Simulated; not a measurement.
## Se vacancy in MoSe2

Theory: DFT PBE+D3(BJ), scalar-relativistic, plane waves, PAW. Settings: 420 eV cutoff, 3×3×2 k-mesh, shifted by half a step, Gaussian smearing of 0.01 eV, collinear spin in charge +1 alone.

Host crystal, relaxed:

```
Mo Se
1.0
     3.27663    0.00000    0.00000
    -1.63832    2.83765    0.00000
     0.00000    0.00000   12.73970
Mo Se
2 4
Direct
  0.66667 0.33333 0.25002
  0.33333 0.66667 0.74998
  0.33333 0.66667 0.38143
  0.66667 0.33333 0.88138
  0.33333 0.66667 0.11862
  0.66667 0.33333 0.61857
```

Supercell of 24 atoms, rows in host cell vectors: 0 -2 0; -2 0 0; 0 0 -1. Atoms relax at the host's cell from a start displaced at random by 0.05 Å near the defect, so other minima may exist. The cell is small, so energies carry finite-size errors of tenths of an eV. The host's Kohn–Sham gap is 0.74 eV. Atoms are taken from and returned to the elements' standard states. Charged cells are corrected for image charges with the computed static dielectric tensor (mean 14.7) and aligned with the host's potential at far atoms (alignment terms reach 1.74 eV; the program doubts the alignment in some charges, where it is up to 1.74 eV). No band-filling term is added, and the Fermi level counts from the host's valence band top.

Defect: Se vacancy set at (0.333, 0.667, 0.381) of the host cell. Before relaxation its nearest neighbours are 3 Mo at 2.53 Å.

```json
{"charge": "+2", "E_f at the valence band top (eV)": "3.77", "over the neutral state (eV)": "0.59", "moment (μB)": "0.00", "largest move (Å)": "0.07", "atoms near the site": "1 Mo at 2.46 Å, 2 Mo at 2.47 Å"}
{"charge": "+1", "E_f at the valence band top (eV)": "3.36", "over the neutral state (eV)": "0.19", "moment (μB)": "0.21", "largest move (Å)": "0.06", "atoms near the site": "1 Mo at 2.48 Å, 2 Mo at 2.49 Å"}
{"charge": "0", "E_f at the valence band top (eV)": "3.18", "over the neutral state (eV)": "0.00", "moment (μB)": "0.00", "largest move (Å)": "0.06", "atoms near the site": "1 Mo at 2.47 Å, 2 Mo at 2.48 Å"}
```

Among the charges computed the stable one is 0 at the valence band top and stays so across the gap. In charge +2, +1 the extra carrier would gain by moving to a band edge of the host, so it isn't bound in the gap. In charge +2, +1 the cell has partly filled bands: a level of the defect may be part filled, the carrier may sit in the host's bands, or levels may cross between the k points, so transitions that involve it are doubtful. Fractional moments come from partly filled bands of the small cell.

Wall time of the runs, where recorded: PBE+D3(BJ) single point (24 atoms), 4.8 s; PBE+D3(BJ) relaxation (3 runs, 23 atoms), 2.6 to 5.4 min each. They ran on 4 threads of AMD EPYC 7B13 (Zen 3). Launch command: `dft run input.yaml --threads 4 --pin off --max-ram 10240MiB --backend cpu --events-out ev --progress --plain --runs-dir out`. Each time covers all that its run computed. The machines were shared with other jobs. The program was a development build.
